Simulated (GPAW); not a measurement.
Input of a GPAW 26.7.0 run:

run.py

```python
from ase import Atoms
from ase.dft.bandgap import bandgap
from ase.io import write
from ase.units import GPa
from gpaw import GPAW, PW

atoms = Atoms(['Cu', 'Cl', 'Cl'],
              cell=[[4.520648, 0.0, 0.0],
                    [0.0, 4.520648, 0.0],
                    [0.0, 0.0, 4.317712]],
              scaled_positions=[[-0.00883, 0.000234, 0.010582],
                                [0.008682, 0.500054, 0.000023],
                                [0.507408, 0.00761, 0.000816]],
              pbc=True)

calc = GPAW(mode=PW(600),
            xc='PBE',
            kpts={'size': (6, 6, 6), 'gamma': True},
            occupations={'name': 'fermi-dirac', 'width': 0.05},
            nbands=25,
            convergence={'density': 1e-05, 'energy': 1e-05},
            maxiter=150,
            txt='gpaw.txt')
atoms.calc = calc
energy = atoms.get_potential_energy()
forces = atoms.get_forces()
stress = atoms.get_stress()
calc.write('gs.gpw')
write('result.traj', atoms)
print(f'Energy: {energy:.6f} eV')
print('Forces (eV/A):')
print(forces.round(4))
print('Stress (GPa):', (stress / GPa).round(3))
print('Fermi level:', round(calc.get_fermi_level(), 4), 'eV')
print(f'Gap: {bandgap(calc)[0]:.4f} eV, direct: {bandgap(calc, direct=True)[0]:.4f} eV')
```

Potentials or basis: GPAW PAW data sets (gpaw-data 1.2.1), pw.

Command:

```bash
$ OMP_NUM_THREADS=1 python run.py
```

Task: Predict the pressure.

Result: 0.7 GPa.

Task: Predict the band gap on the k mesh.

Result: None (metal or under the smearing width).

Task: Estimate the largest force.

Result: 0.634 eV/Å.

Stress tensor (GPa, compression positive):
```
 1.37 -0.03  0.04
-0.03  0.69  0.00
 0.04  0.00  0.17
```

Caveat: with these Cu and Au data sets, volumes or pressures lay over 1.5 % or 2 GPa off other programs in two to four cells of ten; an odd number of electrons without spin polarisation forces a metal; a magnetic or distorted state may lie lower; the run has no spin polarisation; semilocal functionals often make such compounds metallic where correlation or magnetic order opens a gap, which also shifts bond lengths.

Time and hardware: the PBE single point behind this (3 atoms in its input) needed 2.3 min on one thread of AMD EPYC 7B13 (Zen 3). The host was shared, so the time is rough.
